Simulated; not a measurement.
**Does AlGaN2 in P3m1 form from AlN and GaN?**

Plane-wave DFT with scalar-relativistic PAW potentials, cutoff 500 eV, Γ-centred meshes chosen by cell and gap, Gaussian smearing with energies taken to zero width. Every cell was relaxed (cell and atoms) in a run of its own, within the symmetry of its start. Functional: r2SCAN.

The ternary relaxed to P3m1, 4 atoms in the computed cell, a = 3.143 Å, c = 5.093 Å; sites (symmetry × multiplicity) Al 3m. × 1, Ga 3m. × 1, N 3m. × 1 + 3m. × 1.

Total energies hold large constants for each element; a whole number of eV per atom of each element is taken off below, which cancels in a balanced reaction.

```csv
compound,lowest structure computed,structures tried,V (Å³/atom),gap on mesh (eV),"E (eV per formula unit, common shift removed)"
AlGaN2,P3m1,2,10.90,3.39,-4.8411
AlN,P6_3mc,6,10.40,4.88,-3.4852
GaN,P6_3mc,5,11.37,2.35,-1.3872
```

Q: Balance the reaction and work out its energy at 0 K.

A: The balance is AlN + GaN → AlGaN2. ΔE = 0.031 eV per formula unit, 7.8 meV/atom, and the volume changes by 0.1 %. This form of the ternary lies above these binaries, so at 0 K it is at best metastable, by at least this much: a few tens of meV per atom are within reach of entropy at synthesis temperatures (k_BT is 86 meV at 1000 K), though mixing entropy favours a disordered solid solution, not this ordered cell. Against the elements it is bound by 1.13 eV/atom, many times the size of this reaction energy: the binaries together are bound more strongly still, and stability is decided by the small difference. A lower form of a binary that wasn't tried would raise the value, and a lower form of the ternary would lower it.

Time and hardware: 6 timed runs behind this took 4.1 to 46 s of wall time each (median 28 s), on 1 to 8 threads of various AMD EPYC and Intel Xeon processors (where recorded). Some hosts were shared, so the times are rough. The program was a development build.
